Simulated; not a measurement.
**Random displacements in GeSe**

The calculation used an electronic-structure code, DFT LDA, scalar-relativistic, plane waves, PAW. The runs took a 420 eV cutoff, a Γ-centred 4×8×6 mesh and Gaussian smearing (0.05 eV). No spin polarisation. Energies are free energies at this smearing, counted from the undisturbed cell; pressure is positive in compression.

The undisturbed cell (as given, not relaxed at this level):

```yaml
crystal:
  lattice:
    - [10.83300, 0.00000, 0.00000]
    - [0.00000, 3.83550, 0.00000]
    - [0.00000, 0.00000, 4.39540]
  atoms:
    - { symbol: Ge, position: [0.37899, 0.75000, 0.61130] }
    - { symbol: Ge, position: [0.12101, 0.25000, 0.11130] }
    - { symbol: Ge, position: [0.87899, 0.75000, 0.88870] }
    - { symbol: Ge, position: [0.62101, 0.25000, 0.38870] }
    - { symbol: Se, position: [0.14650, 0.75000, 0.49760] }
    - { symbol: Se, position: [0.35350, 0.25000, 0.99760] }
    - { symbol: Se, position: [0.64650, 0.75000, 0.00240] }
    - { symbol: Se, position: [0.85350, 0.25000, 0.50240] }
```

The cell holds layers and no dispersion correction was added, so their binding is poorly described.

The atoms are displaced (Å, in the unstrained cell):

```csv
atom,ux,uy,uz
Ge1,0.079,0.058,0.120
Ge2,0.261,0.057,-0.065
Ge3,0.108,0.391,-0.314
Ge4,-0.198,0.232,-0.096
Se5,0.028,0.088,0.274
Se6,-0.051,-0.571,-0.199
Se7,-0.159,-0.351,0.269
Se8,-0.068,0.096,0.012
```

The cell is not strained.

**Question.** What are the energy change, the stress and the forces?

**Answer.** ΔE = 723.4 meV/atom; stress (xx, yy, zz, yz, xz, xy; compression positive) (3.91, 18.57, 18.15, -1.42, -2.34, -1.29) GPa; gap on the mesh 0.28 eV.
```
atom Fx (eV/Å) Fy Fz
 Ge1       2.02  -6.79  -7.57
 Ge2      -1.75   0.15   0.73
 Ge3       0.80  -2.12   2.38
 Ge4      -1.88  -7.31   7.51
 Se5      -0.47  -0.76  -1.43
 Se6      -0.12   7.50   8.44
 Se7       1.90   7.60  -7.99
 Se8      -0.50   1.73  -2.09
```

Cost: 1 run of about 1.4 core-minutes, on Intel Xeon Platinum 8488C (Sapphire Rapids) (shared hosts).